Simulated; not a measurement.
Runs of the program on MnAs. The structure is hexagonal, space group P6_3/mmc (No. 194). The conventional cell has a = 3.710 Å, b = 3.710 Å, c = 5.691 Å, α = 90.00°, β = 90.00°, γ = 120.00°. As (site symmetry -6m2) has 6 Mn at 2.57 Å as nearest neighbours. Mn (site symmetry -3m) has 6 As at 2.57 Å and 2 Mn at 2.85 Å as nearest neighbours.

```tsv
task	level	spin	fixed moment (μB)	cell	k mesh	smearing	gap on the mesh (eV)	pressure (GPa)	moment (μB)	relaxed volume (Å³/atom)
single point	PBEsol	collinear, program default start	0.0	as given	7 × 7 × 4	fermi-dirac 0.05 eV	-	(a)	0.00	-
single point	PBEsol	collinear, ferromagnetic start	12.0	as given	7 × 7 × 4	fermi-dirac 0.05 eV	-	28.2	12.00	-
single point	PBE	collinear, ferromagnetic start	-	as given	8 × 8 × 5	gaussian 0.029 eV	none	-3.4	6.30	-
relaxation of cell and atoms	BLYP+D3(BJ)	collinear, ferromagnetic start	-	relaxed	8 × 8 × 5	fermi-dirac 0.05 eV	-	0.0	(c)	15.30
single point	PBEsol	collinear, ferromagnetic start	16.0	as given	7 × 7 × 4	fermi-dirac 0.05 eV	-	61.4	16.00	-
single point	PBEsol	collinear, ferromagnetic start	6.0	as given	7 × 7 × 4	fermi-dirac 0.05 eV	-	-10.0	6.00	-
single point	PBEsol	collinear, ferromagnetic start	8.0	as given	7 × 7 × 4	fermi-dirac 0.05 eV	-	(b)	8.00	-
relaxation of cell and atoms	BLYP+D4	collinear, ferromagnetic start	-	relaxed	8 × 8 × 5	fermi-dirac 0.05 eV	none	0.0	5.32	15.55
```

Alike in all rows: potentials or basis built-in PAW; cutoff (eV) 420.

**Question.** Fill in the values left out.

**Answer.** (a) -24.3; (b) 1.4; (c) 5.20.

Caveats: the PAW data sets come from PBE, with cores solved anew for the run's functional, which leaves a small shift of forces and pressure (some runs); the total moment is fixed, so each spin has its own Fermi level (some runs); the thresholds are loose for stress (some runs); the pressure on the cell as given is tens of GPa (some runs); the plane-wave basis is chosen anew once the cell has moved, so the energies of steps on either side of that aren't comparable (some runs); pairwise dispersion overbinds metals, which lowers pressure and volume (some runs).

A k mesh can miss the band edges, and the runs leave out spin-orbit coupling on As.

A gap of «none» marks a metal or a gap under the smearing width.

Wall times with 4 atoms in the input: PBE single point, 5.5 s; PBEsol single point (5 runs), 4.2 to 8.8 s each; BLYP+D3(BJ) cell relaxation, 29 s; BLYP+D4 cell relaxation, 35 s. They ran on 2 threads of Arm Neoverse V1 or Intel Xeon Platinum 8488C (Sapphire Rapids). Launch command: `dft run input.yaml --threads 2 --pin off --max-ram 5632MiB --backend cpu --events-out ev --progress --plain --runs-dir out`. This isn't a like-for-like benchmark. The hosts were shared, and the program was a development build.
